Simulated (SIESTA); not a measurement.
Runs of SIESTA 5.4.2 on Cd3Pt4. The cell holds a slab with vacuum, 7 atoms: a = 2.985 Å, b = 2.985 Å, c = 26.538 Å, α = 90.00°, β = 90.00°, γ = 90.00°. 

| potentials or basis | gap on the mesh (eV) | largest force (eV/Å) |
| --- | --- | --- |
| unnamed code (PBE files), DZP (energy shift 0.003 Ry; two zetas on semicore shells) | none | 0.34 |
| SPMS 1.0 (PBE files) or PseudoDojo by element, DZP (energy shift 0.003 Ry; two zetas on semicore shells) | none | 0.48 |
| PseudoDojo 0.5 standard (PBE files), DZP (energy shift 0.003 Ry; two zetas on semicore shells) | none | 0.43 |
| PseudoDojo 0.4 stringent (PBE files), DZP (energy shift 0.003 Ry; two zetas on semicore shells) | none | (a) |
| SG15 1.2 (PBE files) or PseudoDojo by element, DZP (energy shift 0.003 Ry; two zetas on semicore shells) | none | (b) |

Alike in all rows: task band structure; level PBE; no spin polarisation; cell as given; k mesh 9 × 9 × 1; smearing fermi-dirac 0.05 eV; grid cutoff 800 Ry; energy shift 0.003 Ry.

Question: Fill in the values left out.

Answer: (a) 0.46; (b) 0.51.

Caveats: the basis of atomic orbitals isn't converged, which shifts pressures, moduli and gaps; the valence orbitals were made in a potential fitted to the semicore shell under them, which widens gaps by tenths of an eV or more (some runs).

A k mesh can miss the band edges, and the runs leave out spin-orbit coupling on Cd, Pt.

A gap of «none» marks a metal or a gap under the smearing width.

Not every run made on this cell is shown here.

Cost: 5 timed runs behind this (PBE band structure; inputs of 7 atoms) took 75 s to 2.1 min of wall time each (median 2 min), on one thread of Arm Neoverse V2. Launch command of the longest: `siesta Cd3Pt4.fdf > Cd3Pt4.out 2>&1`. The hosts were shared with other jobs, which can slow a run.
